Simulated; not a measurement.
# MoP2: further runs on the relaxed cell

This session takes MoP2 and sets out to relax it again with other functionals.

Method: DFT PBE, scalar-relativistic, plane waves, PAW.

1 further run of the same task is left out (set aside as unsound or not needed).

## (1) Starting point

The structure is orthorhombic, space group Cmc2_1 (No. 36). Conventional cell: a = 3.161 Å, b = 11.225 Å, c = 5.007 Å, α = 90.00°, β = 90.00°, γ = 90.00°. Mo (site symmetry m) is surrounded by 7 P at 2.49 to 2.50 Å. Around P (site symmetry m) lie 1 P at 2.17 Å and 4 Mo at 2.49 Å. P (site symmetry m) is surrounded by 1 P at 2.17 Å and 3 Mo at 2.50 Å.

Structure file:

```
CELL_PARAMETERS angstrom
1.58074 -5.61238 0.00000
1.58074 5.61238 0.00000
0.00000 0.00000 5.00745
ATOMIC_POSITIONS crystal
Mo 0.90667 0.09333 0.49838
Mo 0.09333 0.90667 0.99838
P 0.56940 0.43060 0.38001
P 0.43060 0.56940 0.88001
P 0.29814 0.70186 0.19661
P 0.70186 0.29814 0.69661
```

It goes back to an entry of the Materials Project, which need not be the stable form.

It is the result of an earlier relaxation at this level (volume 14.81 Å³/atom; gap on the mesh: none (metal)).

## (2) Relaxing with LDA

File input.yaml:

```yaml
crystal:
  lattice:
    - [1.5807446014, -5.6123842668, 0.0]
    - [1.5807446014, 5.6123842668, 0.0]
    - [0.0, 0.0, 5.0074478284]
  atoms:
    - { symbol: Mo, position: [0.9066659498, 0.0933340502, 0.4983799544] }
    - { symbol: Mo, position: [0.0933340502, 0.9066659498, 0.9983799544] }
    - { symbol: P, position: [0.5694043857, 0.4305956143, 0.3800141993] }
    - { symbol: P, position: [0.4305956143, 0.5694043857, 0.8800141993] }
    - { symbol: P, position: [0.2981364861, 0.7018635139, 0.1966068563] }
    - { symbol: P, position: [0.7018635139, 0.2981364861, 0.6966068563] }
basis:
  ecutwfc: 420
kpoints:
  mp_grid: { grid: [12, 12, 8] }
hamiltonian:
  xc: lda
scf:
  occupations: { method: gaussian, width: 0.1 }
output:
  forces: true
  stress: true
  eigenvalues: true
relax:
  adjacent_minimum: "off"
  f_tol: 0.005
  max_steps: 50
  cell: { stress_tol: 0.05 }
```

Started as:

```console
> dft run input.yaml --threads 2 --pin off --max-ram 5120MiB --backend cpu --events-out ev --progress --plain --runs-dir out
```

Log:

```text
Warning: RAYON_NUM_THREADS=2 ignored (pool sized by the plan → 2); use --threads N
Engine: dft, aarch64-unknown-linux-gnu
Pseudopotentials: kind: paw
Pseudopotential: Mo, paw, valence charge 14, recommended cutoff 420 eV (normal), Mo.paw
Pseudopotential: P, paw, valence charge 5, recommended cutoff 420 eV (normal), P.paw
Functional definition: SPW92
  exchange = slater_x
  correlation = pw_c
Crystal: 6 atoms, lattice volume = 88.850 Å³
Basis set: ecut = 420 eV, 1751 PW (Γ)
Bands: 30, of which v1, the nominal top of the filled ones, is band 24 counted from 1 (23 counted from 0)
Symmetry: 4 space group operations
Space group: Cmc21 (ITA 36), of the structure as read, at distance tolerance 4.5e-5 Å
k-points: 215 of 1152 (time reversal used)
Non-local potential: Mo, projectors of the file, l = 0: 3, l = 1: 2, l = 2: 2, l = 3: 1
Non-local potential: P, projectors of the file, l = 0: 2, l = 1: 2, l = 2: 2
PAW form: soft (Blöchl's): semilocal exchange-correlation on the pseudo side does not see the compensation charge
PAW frozen core: Mo, regenerated for the run's functional, and the local potential with it (the file was generated under x = pbe(κ = 0.804, μ = 0.2195149727645171), c = pbe(β = 0.06672455060314922))
PAW frozen core: P, regenerated for the run's functional, and the local potential with it (the file was generated under x = pbe(κ = 0.804, μ = 0.2195149727645171), c = pbe(β = 0.06672455060314922))
PAW one-centre angular grid: Mo, 590 points (default); XC on 64 Gauss nodes
PAW one-centre angular grid: P, 110 points (default); XC on 64 Gauss nodes
Initial density: superposition of atomic densities (neutral atoms: chi_scale 0, normalization atom), corrected by the library's trained network
Initial wavefunctions: pseudopotential atomic-orbital guess
Functional: x = slater, c = lda
SCF iter   1: F=—  HF=-12593.372821 eV  |F-HF|=—  |Δ(HF+E_count)|=         —  Δρ=7.94e-3  dr2=3.85e-2  ethr=1.77e-3  ⟨swp⟩=6.1  Hψ=30069  notcnv=0
preconditioner: auto → Kerker (q_TF=auto, 2.462 Å⁻¹)  [metal: Δε(μ)=0.003 eV  Ē_g=7.402 eV  σ=0.100 eV  W_gap=0.02  n_scr=22 (ndim 8)  ℏωp=22.3 eV  f_vac=0.000  D(μ)=1.15/eV (n_scr^D=4)]
SCF iter   2: F=—  HF=-12593.368837 eV  |F-HF|=—  |Δ(HF+E_count)|=   3.98e-3  Δρ=4.40e-3  dr2=1.15e-2  ethr=8.01e-5  ⟨swp⟩=1.0  Hψ=8175  notcnv=0  defer=1
SCF iter   3: F=—  HF=-12593.366934 eV  |F-HF|=—  |Δ(HF+E_count)|=   1.90e-3  Δρ=5.05e-4  dr2=3.11e-4  ethr=2.40e-5  ⟨swp⟩=2.6  Hψ=9013  notcnv=0  defer=1
SCF iter   4: F=—  HF=-12593.366861 eV  |F-HF|=—  |Δ(HF+E_count)|=   7.29e-5  Δρ=1.28e-4  dr2=1.39e-5  ethr=6.49e-7  ⟨swp⟩=2.3  Hψ=9202  notcnv=0  defer=1
SCF iter   5: F=—  HF=-12593.366861 eV  |F-HF|=—  |Δ(HF+E_count)|=   4.32e-7  Δρ=2.37e-5  dr2=8.61e-7  ethr=2.90e-8  ⟨swp⟩=2.5  Hψ=9563  notcnv=0  defer=1
SCF iter   6: F=-12593.366861 eV  HF=-12593.366861 eV  |F-HF|=2.18e-8  |Δ(HF+E_count)|=   1.48e-7  Δρ=5.09e-6  dr2=3.52e-8  ethr=2.08e-10  ⟨swp⟩=8.6  Hψ=29902  notcnv=0
SCF 1 converged in 6 iterations: F = -12593.366861 eV  dr2 = 3.52e-8
relax step   1: F+E_penalty+E_count = -12593.36686086 eV  Δ(F+E_penalty+E_count) = +0.000e0 eV  max|allowed force component| = 1.269e-1 eV/Å  Δτ_max = 0.0000 Å  P = -8.186 GPa  Ω = 88.850 Å³  (6 SCF iters, dr2 threshold 1.00e-7 eV, accepted)
Crystal: 6 atoms, lattice volume = 83.383 Å³
Basis set: ecut = 420 eV, 1627 PW (Γ)
Initial density: handed on by an earlier stage of this run
Initial wavefunctions: those handed on with the density
iter 1 solved again at ethr=6.03e-5 eV; its pass at ethr=3.10e-3 eV (dr2=2.90e-2 eV) is discarded
SCF iter   1: F=—  HF=-12593.448696 eV  |F-HF|=—  |Δ(HF+E_count)|=         —  Δρ=5.51e-3  dr2=2.84e-2  ethr=6.03e-5  ⟨swp⟩=1.0  Hψ=35088  notcnv=0
preconditioner: auto → Kerker (q_TF=auto, 2.488 Å⁻¹)  [metal: Δε(μ)=0.009 eV  Ē_g=7.805 eV  σ=0.100 eV  W_gap=0.05  n_scr=22 (ndim 8)  ℏωp=23.0 eV  f_vac=0.000  D(μ)=1.15/eV (n_scr^D=4)]
SCF iter   2: F=—  HF=-12593.443691 eV  |F-HF|=—  |Δ(HF+E_count)|=   5.01e-3  Δρ=3.22e-3  dr2=1.10e-2  ethr=5.91e-5  ⟨swp⟩=1.0  Hψ=6450  notcnv=0
SCF iter   3: F=—  HF=-12593.440595 eV  |F-HF|=—  |Δ(HF+E_count)|=   3.10e-3  Δρ=4.25e-4  dr2=2.54e-4  ethr=2.30e-5  ⟨swp⟩=2.1  Hψ=9066  notcnv=0
SCF iter   4: F=—  HF=-12593.440542 eV  |F-HF|=—  |Δ(HF+E_count)|=   5.33e-5  Δρ=1.12e-4  dr2=1.28e-5  ethr=5.29e-7  ⟨swp⟩=2.5  Hψ=9899  notcnv=0
iter 5 did not close the SCF: its close was put off for the readings that it lacked (scf_convergence_deferred on its scf_iter line)
SCF iter   5: F=-12593.440539 eV  HF=-12593.440539 eV  |F-HF|=2.54e-7  |Δ(HF+E_count)|=   2.46e-6  Δρ=1.81e-5  dr2=3.84e-7  ethr=2.66e-8  ⟨swp⟩=2.4  Hψ=9971  notcnv=0
SCF iter   6: F=-12593.440539 eV  HF=-12593.440539 eV  |F-HF|=3.88e-9  |Δ(HF+E_count)|=   5.58e-8  Δρ=3.86e-6  dr2=1.12e-8  ethr=8.00e-10  ⟨swp⟩=3.5  Hψ=26221  notcnv=0
SCF 2 converged in 6 iterations: F = -12593.440539 eV  dr2 = 1.12e-8
relax step   2: F+E_penalty+E_count = -12593.44053913 eV  Δ(F+E_penalty+E_count) = -7.368e-2 eV  max|allowed force component| = 2.078e-1 eV/Å  Δτ_max = 0.0380 Å  P = +3.399 GPa  Ω = 83.383 Å³  energy of the carried Pulay correction = +1.531e-3 eV  (6 SCF iters, dr2 threshold 6.00e-7 eV, accepted)
Crystal: 6 atoms, lattice volume = 85.124 Å³
Basis set: ecut = 420 eV, 1651 PW (Γ)
iter 1 solved again at ethr=2.07e-5 eV; its pass at ethr=3.10e-3 eV (dr2=9.93e-3 eV) is discarded
SCF iter   1: F=—  HF=-12593.470744 eV  |F-HF|=—  |Δ(HF+E_count)|=         —  Δρ=3.08e-3  dr2=9.55e-3  ethr=2.07e-5  ⟨swp⟩=1.2  Hψ=32954  notcnv=0
preconditioner: auto → Kerker (q_TF=auto, 2.480 Å⁻¹)  [metal: Δε(μ)=0.006 eV  Ē_g=7.690 eV  σ=0.100 eV  W_gap=0.03  n_scr=22 (ndim 8)  ℏωp=22.8 eV  f_vac=0.000  D(μ)=1.17/eV (n_scr^D=4)]
SCF iter   2: F=—  HF=-12593.469102 eV  |F-HF|=—  |Δ(HF+E_count)|=   1.64e-3  Δρ=1.77e-3  dr2=3.45e-3  ethr=1.99e-5  ⟨swp⟩=1.0  Hψ=6450  notcnv=0
SCF iter   3: F=—  HF=-12593.468166 eV  |F-HF|=—  |Δ(HF+E_count)|=   9.35e-4  Δρ=2.14e-4  dr2=8.03e-5  ethr=7.20e-6  ⟨swp⟩=2.2  Hψ=8954  notcnv=0
SCF iter   4: F=—  HF=-12593.468148 eV  |F-HF|=—  |Δ(HF+E_count)|=   1.80e-5  Δρ=6.51e-5  dr2=4.88e-6  ethr=1.67e-7  ⟨swp⟩=2.2  Hψ=9104  notcnv=0
iter 5 did not close the SCF: its close was put off for the readings that it lacked (scf_convergence_deferred on its scf_iter line)
SCF iter   5: F=-12593.468147 eV  HF=-12593.468147 eV  |F-HF|=1.00e-7  |Δ(HF+E_count)|=   1.07e-6  Δρ=1.13e-5  dr2=1.57e-7  ethr=1.02e-8  ⟨swp⟩=2.0  Hψ=9232  notcnv=0
SCF iter   6: F=-12593.468147 eV  HF=-12593.468147 eV  |F-HF|=1.41e-9  |Δ(HF+E_count)|=   2.47e-8  Δρ=2.51e-6  dr2=4.80e-9  ethr=3.28e-10  ⟨swp⟩=2.5  Hψ=23331  notcnv=0
SCF 3 converged in 6 iterations: F = -12593.468147 eV  dr2 = 4.80e-9
relax step   3: F+E_penalty+E_count = -12593.46814714 eV  Δ(F+E_penalty+E_count) = -2.761e-2 eV  max|allowed force component| = 7.454e-2 eV/Å  Δτ_max = 0.0229 Å  P = -0.261 GPa  Ω = 85.124 Å³  energy of the carried Pulay correction = +1.033e-3 eV  (6 SCF iters, dr2 threshold 6.00e-7 eV, accepted)
Crystal: 6 atoms, lattice volume = 85.054 Å³
iter 1 solved again at ethr=2.13e-7 eV; its pass at ethr=3.10e-3 eV (dr2=1.02e-4 eV) is discarded
SCF iter   1: F=—  HF=-12593.468900 eV  |F-HF|=—  |Δ(HF+E_count)|=         —  Δρ=3.43e-4  dr2=1.10e-4  ethr=2.13e-7  ⟨swp⟩=3.1  Hψ=33984  notcnv=0
preconditioner: auto → Kerker (q_TF=auto, 2.480 Å⁻¹)  [metal: Δε(μ)=0.007 eV  Ē_g=7.690 eV  σ=0.100 eV  W_gap=0.04  n_scr=22 (ndim 8)  ℏωp=22.8 eV  f_vac=0.000  D(μ)=1.16/eV (n_scr^D=4)]
SCF iter   2: F=—  HF=-12593.468882 eV  |F-HF|=—  |Δ(HF+E_count)|=   1.82e-5  Δρ=1.92e-4  dr2=3.69e-5  ethr=2.13e-7  ⟨swp⟩=1.0  Hψ=6450  notcnv=0
SCF iter   3: F=—  HF=-12593.468872 eV  |F-HF|=—  |Δ(HF+E_count)|=   9.93e-6  Δρ=2.43e-5  dr2=1.02e-6  ethr=7.69e-8  ⟨swp⟩=2.4  Hψ=9606  notcnv=0
iter 4 did not close the SCF: its close was put off for the readings that it lacked (scf_convergence_deferred on its scf_iter line)
SCF iter   4: F=-12593.468872 eV  HF=-12593.468872 eV  |F-HF|=1.52e-8  |Δ(HF+E_count)|=   2.71e-7  Δρ=7.50e-6  dr2=4.08e-8  ethr=2.13e-9  ⟨swp⟩=2.0  Hψ=9030  notcnv=0
iter 5 did not close the SCF: its close was put off for the readings that it lacked (scf_convergence_deferred on its scf_iter line)
SCF iter   5: F=-12593.468872 eV  HF=-12593.468872 eV  |F-HF|=8.95e-10  |Δ(HF+E_count)|=   8.15e-9  Δρ=1.23e-6  dr2=1.76e-9  ethr=8.50e-11  ⟨swp⟩=2.6  Hψ=10848  notcnv=0
SCF iter   6: F=-12593.468872 eV  HF=-12593.468872 eV  |F-HF|=2.55e-11  |Δ(HF+E_count)|=  3.02e-10  Δρ=2.88e-7  dr2=7.57e-11  ethr=3.66e-12  ⟨swp⟩=1.0  Hψ=17282  notcnv=0
SCF 4 converged in 6 iterations: F = -12593.468872 eV  dr2 = 7.57e-11
relax step   4: F+E_penalty+E_count = -12593.46887190 eV  Δ(F+E_penalty+E_count) = -7.248e-4 eV  max|allowed force component| = 3.353e-2 eV/Å  Δτ_max = 0.0029 Å  P = -0.159 GPa  Ω = 85.054 Å³  energy of the carried Pulay correction = +1.053e-3 eV  (6 SCF iters, dr2 threshold 6.00e-7 eV, accepted)
Crystal: 6 atoms, lattice volume = 85.000 Å³
iter 1 solved again at ethr=7.86e-8 eV; its pass at ethr=3.10e-3 eV (dr2=3.77e-5 eV) is discarded
SCF iter   1: F=—  HF=-12593.469060 eV  |F-HF|=—  |Δ(HF+E_count)|=         —  Δρ=2.04e-4  dr2=4.15e-5  ethr=7.86e-8  ⟨swp⟩=2.0  Hψ=31590  notcnv=0
preconditioner: auto → Kerker (q_TF=auto, 2.480 Å⁻¹)  [metal: Δε(μ)=0.007 eV  Ē_g=7.696 eV  σ=0.100 eV  W_gap=0.04  n_scr=22 (ndim 8)  ℏωp=22.8 eV  f_vac=0.000  D(μ)=1.16/eV (n_scr^D=4)]
SCF iter   2: F=—  HF=-12593.469052 eV  |F-HF|=—  |Δ(HF+E_count)|=   7.38e-6  Δρ=1.11e-4  dr2=1.12e-5  ethr=7.86e-8  ⟨swp⟩=1.0  Hψ=6458  notcnv=0
SCF iter   3: F=—  HF=-12593.469049 eV  |F-HF|=—  |Δ(HF+E_count)|=   3.35e-6  Δρ=1.64e-5  dr2=3.64e-7  ethr=2.34e-8  ⟨swp⟩=2.4  Hψ=9680  notcnv=0
iter 4 did not close the SCF: its close was put off for the readings that it lacked (scf_convergence_deferred on its scf_iter line)
SCF iter   4: F=-12593.469049 eV  HF=-12593.469049 eV  |F-HF|=5.93e-9  |Δ(HF+E_count)|=   9.33e-8  Δρ=3.92e-6  dr2=1.31e-8  ethr=7.58e-10  ⟨swp⟩=2.0  Hψ=9143  notcnv=0
iter 5 did not close the SCF: its close was put off for the readings that it lacked (scf_convergence_deferred on its scf_iter line)
SCF iter   5: F=-12593.469049 eV  HF=-12593.469049 eV  |F-HF|=4.55e-10  |Δ(HF+E_count)|=   2.66e-9  Δρ=7.80e-7  dr2=7.61e-10  ethr=2.72e-11  ⟨swp⟩=2.0  Hψ=9507  notcnv=0
SCF iter   6: F=-12593.469049 eV  HF=-12593.469049 eV  |F-HF|=2.91e-11  |Δ(HF+E_count)|=  1.27e-10  Δρ=1.71e-7  dr2=4.65e-11  ethr=1.59e-12  ⟨swp⟩=1.0  Hψ=17076  notcnv=0
SCF 5 converged in 6 iterations: F = -12593.469049 eV  dr2 = 4.65e-11
relax step   5: F+E_penalty+E_count = -12593.46904875 eV  Δ(F+E_penalty+E_count) = -1.768e-4 eV  max|allowed force component| = 3.995e-3 eV/Å  Δτ_max = 0.0015 Å  P = +0.000 GPa  Ω = 85.000 Å³  energy of the carried Pulay correction = +1.068e-3 eV  (6 SCF iters, dr2 threshold 1.45e-7 eV, accepted)
Initial wavefunctions: pseudopotential atomic-orbital guess (no wavefunctions were taken with the density)
iter 1 solved again at ethr=1.54e-7 eV; its pass at ethr=3.10e-3 eV (dr2=7.40e-5 eV) is discarded
SCF iter   1: F=—  HF=-12593.468203 eV  |F-HF|=—  |Δ(HF+E_count)|=         —  Δρ=4.45e-5  dr2=1.63e-7  ethr=1.54e-7  ⟨swp⟩=3.1  Hψ=46796  notcnv=0
preconditioner: auto → Kerker (q_TF=auto, 2.480 Å⁻¹)  [metal: Δε(μ)=0.006 eV  Ē_g=7.695 eV  σ=0.100 eV  W_gap=0.04  n_scr=22 (ndim 8)  ℏωp=22.8 eV  f_vac=0.000  D(μ)=1.16/eV (n_scr^D=4)]
SCF iter   2: F=—  HF=-12593.468203 eV  |F-HF|=—  |Δ(HF+E_count)|=   9.95e-9  Δρ=2.35e-5  dr2=4.44e-8  ethr=3.41e-10  ⟨swp⟩=2.0  Hψ=10663  notcnv=0
SCF iter   3: F=—  HF=-12593.468203 eV  |F-HF|=—  |Δ(HF+E_count)|=   1.01e-7  Δρ=5.57e-7  dr2=1.35e-10  ethr=9.25e-11  ⟨swp⟩=1.0  Hψ=6513  notcnv=0
iter 4 did not close the SCF: its close was put off for the readings that it lacked (scf_convergence_deferred on its scf_iter line)
SCF iter   4: F=-12593.468203 eV  HF=-12593.468203 eV  |F-HF|=1.46e-11  |Δ(HF+E_count)|=  1.67e-10  Δρ=1.83e-7  dr2=1.50e-11  ethr=1.00e-12  ⟨swp⟩=2.4  Hψ=11512  notcnv=0
iter 5 did not close the SCF: its close was put off for the readings that it lacked (scf_convergence_deferred on its scf_iter line)
SCF iter   5: F=-12593.468203 eV  HF=-12593.468203 eV  |F-HF|=3.64e-12  |Δ(HF+E_count)|=  7.28e-12  Δρ=2.69e-8  dr2=3.84e-13  ethr=1.00e-12  ⟨swp⟩=1.0  Hψ=6450  notcnv=0
iter 6 did not close the SCF: its close was put off for the readings that it lacked (scf_convergence_deferred on its scf_iter line)
SCF iter   6: F=-12593.468203 eV  HF=-12593.468203 eV  |F-HF|=0.00e0  |Δ(HF+E_count)|=    0.00e0  Δρ=8.39e-9  dr2=7.80e-14  ethr=1.00e-12  ⟨swp⟩=1.0  Hψ=6450  notcnv=0
iter 7 did not close the SCF: its close was put off for the readings that it lacked (scf_convergence_deferred on its scf_iter line)
SCF iter   7: F=-12593.468203 eV  HF=-12593.468203 eV  |F-HF|=0.00e0  |Δ(HF+E_count)|=  1.82e-12  Δρ=3.59e-9  dr2=1.17e-14  ethr=1.00e-12  ⟨swp⟩=1.0  Hψ=6450  notcnv=0
SCF iter   8: F=-12593.468203 eV  HF=-12593.468203 eV  |F-HF|=3.64e-12  |Δ(HF+E_count)|=  5.46e-12  Δρ=8.46e-10  dr2=7.96e-16  ethr=1.00e-12  ⟨swp⟩=1.2  Hψ=13841  notcnv=0
SCF 6 converged in 8 iterations: F = -12593.468203 eV  dr2 = 7.96e-16
relax step   6: F+E_penalty+E_count = -12593.46820268 eV  Δ(F+E_penalty+E_count) = +8.461e-4 eV  max|allowed force component| = 3.994e-3 eV/Å  Δτ_max = 0.0000 Å  P = -0.016 GPa  Ω = 85.000 Å³  stress off target by 3.47e-2 GPa  SCF on the basis re-selected at this cell (its energy is not comparable with the rows above)  (8 SCF iters)
basis re-selected at this cell: Δ(F+E_penalty+E_count) = +8.461e-4 eV, ΔP = -0.016 GPa vs the last step (what re-selecting the basis moved, of the pressure what is left beyond the Pulay correction that the steps carried, after the strain that the cell walked since its last selection, with what the two solves' SCF thresholds leave and, on support functions, any second-order correction that the steps lacked; it is no measure of the basis error at this ecutwfc). This SCF's stress stands 3.47e-2 GPa from its target on what of the cell is left free (relax.cell.stress_tol is 5.00e-2 GPa) and its largest allowed force component is 3.99e-3 eV/Å (relax.f_tol is 5.00e-3 eV/Å): within both
SCF converged after 8 iterations
Free energy (F): -12593.468203 eV
Harris-Foulkes:  -12593.468203 eV  (|F-HF|=3.64e-12)
Internal energy: -12593.462416 eV  (E = F + TS)
E sigma→0 (E₀):  -12593.465309 eV
Entropy (-TS):   -0.005787 eV (-0.964 meV/atom)
Fermi energy:    15.040350 eV
--- Per-component energies (eV) ---
  E_band       = -116.179822
  E_kinetic    = 1184.688050
  E_local      = -2489.448428  (includes V_loc(G=0)·N_el)
  E_nonlocal   = 435.298014
  E_hartree    = 897.332137
  E_xc         = -618.541221
  E_vxc        = -712.603963  (∫ρ·V_xc dr)
  E_paw        = -8339.678423  (= ΣΔE_a)
  E_vpaw       = -328.777855  (= ΣTr[D̂ρ^β])
  E_aug_tail   = 0.000084  (compensation charges beyond the density's cutoff)
  E_ewald      = -3664.527668
  E_core_change = 1.415038  (= ΣΔE_core)
  E_smearing   = -0.005787  (= −TS)
  E_closure    = 0.000000  (closes the sum)
  Σ components = -12593.468203   (vs F -12593.468203, Δ=0.00e0)
--- Forces (eV/Å), atoms counted from 1 ---
  atom   1  Mo     0.00000000    -0.00399379     0.00163850
  atom   2  Mo    -0.00000000     0.00399379     0.00163850
  atom   3  P     -0.00000000    -0.00382576     0.00032785
  atom   4  P      0.00000000     0.00382576     0.00032785
  atom   5  P      0.00000000     0.00006438    -0.00196642
  atom   6  P     -0.00000000    -0.00006438    -0.00196642
  max |Σ_I F_I| component: 1.53e-7 eV/Å
--- Stress (GPa, compression-positive) ---
        0.000066       0.000000      -0.000000
        0.000000      -0.013548       0.000000
       -0.000000       0.000000      -0.034718
  P = ⅓ Tr σ = -0.0161 GPa (-0.161 kbar)
--- Band table (eV; the first three rows and the last of 215) ---
  k-point 0: bands = ["-45.7038", "-45.6866", "-19.9672", "-19.9181", "-19.9178", "-19.8951", "-19.8291", "-19.8225", "0.0989", "2.6608", "4.9273", "5.6712", "8.2978", "8.8371", "9.9823", "10.5343", "11.1719", "12.6516", "12.6752", "12.7470", "13.0355", "13.5987", "13.8371", "14.2065", "15.4371", "16.1390", "16.4713", "16.9625", "17.7265", "19.2993"]
  k-point 1: bands = ["-45.7031", "-45.6873", "-19.9668", "-19.9213", "-19.9172", "-19.8960", "-19.8276", "-19.8217", "0.1900", "2.6050", "4.9540", "5.4438", "8.3400", "9.0052", "9.3518", "11.0281", "11.3770", "12.3827", "12.5905", "12.7231", "13.3948", "13.6468", "13.8119", "14.3748", "15.5180", "16.1764", "16.5743", "17.1377", "17.6734", "19.1917"]
  k-point 2: bands = ["-45.7013", "-45.6891", "-19.9648", "-19.9302", "-19.9147", "-19.8985", "-19.8242", "-19.8199", "0.4563", "2.3839", "5.0186", "5.1145", "8.0363", "8.5535", "9.7904", "11.4440", "11.7753", "12.0983", "12.2981", "12.7878", "13.7836", "13.8089", "13.9312", "14.6712", "15.7202", "16.2200", "16.8530", "17.5415", "17.5923", "19.0512"]
  k-point 214: bands = ["-45.6952", "-45.6952", "-19.9599", "-19.9599", "-19.9066", "-19.9066", "-19.8113", "-19.8113", "1.8796", "1.8796", "3.7141", "3.7141", "9.5771", "9.5771", "10.8249", "10.8249", "12.0493", "12.0493", "12.2436", "12.2436", "13.4418", "13.4418", "13.9771", "13.9771", "16.2503", "16.2503", "17.7346", "17.7346", "18.0110", "18.0110"]
--- Relaxed structure (5 steps of the walk, 5 accepted, 1 SCFs on fresh bases) ---
  F+E_penalty+E_count = -12593.46820268 eV   max|allowed force component| = 3.994e-3 eV/Å   (the final SCF, on the basis selected at the relaxed cell)
  cell:  # Å, volume = 84.9996 Å³
    - [1.5545390336553997, -5.5431110983613845, -4.492910486353459e-33]
    - [1.5545390336553997, 5.5431110983613845, -1.101627157532042e-33]
    - [-8.861126380240474e-33, 1.5128752356508128e-33, 4.932097424430757]
  atoms:
    - { symbol: Mo, position: [0.9067357931771793, 0.0932642068228206, 0.49793423115063173] }
    - { symbol: Mo, position: [0.0932642068228206, 0.9067357931771793, 0.9979342311506315] }
    - { symbol: P, position: [0.5698162228160126, 0.43018377718398726, 0.37971904647607013] }
    - { symbol: P, position: [0.43018377718398726, 0.5698162228160126, 0.8797190464760701] }
    - { symbol: P, position: [0.29695328253583436, 0.7030467174641657, 0.19734773237329822] }
    - { symbol: P, position: [0.7030467174641657, 0.29695328253583436, 0.6973477323732982] }
```

Wall time 2.3 min (2 threads of Arm Neoverse V2, shared host); peak memory 0.7 GiB.

Relaxation path:

```
step  energy from step 1 (eV/cell)  largest force component (eV/Å)  pressure (GPa)  volume (Å³)
   1                        0.0000                          0.1269           -8.19        88.85
   2                       -0.0737                          0.2078            3.40        83.38
   3                       -0.1013                          0.0745           -0.26        85.12
   4                       -0.1020                          0.0335           -0.16        85.05
   5                       -0.1022                          0.0040            0.00        85.00
   6                       -0.1013                          0.0040           -0.02        85.00
```

Step 1 is the start. Step 6 repeats the geometry before it on a plane-wave basis chosen anew for that cell, so its energy need not be comparable with the rows above.

Lengths and angles in the start's conventional setting:

|  | before | after | change |
| --- | --- | --- | --- |
| a (Å) | 3.161 | 3.109 | -1.7 % |
| b (Å) | 11.225 | 11.086 | -1.2 % |
| c (Å) | 5.007 | 4.932 | -1.5 % |
| volume (Å³/atom) | 14.81 | 14.17 | -4.3 % |
| shortest distance (Å) | 2.173 | 2.153 | -0.9 % |
| space group (0.01 Å) | Cmc2_1 | Cmc2_1 | same |

The run keeps the 4 symmetry operations of the start, so it could not have lowered the symmetry.

(Continued in part 2 of 4.)
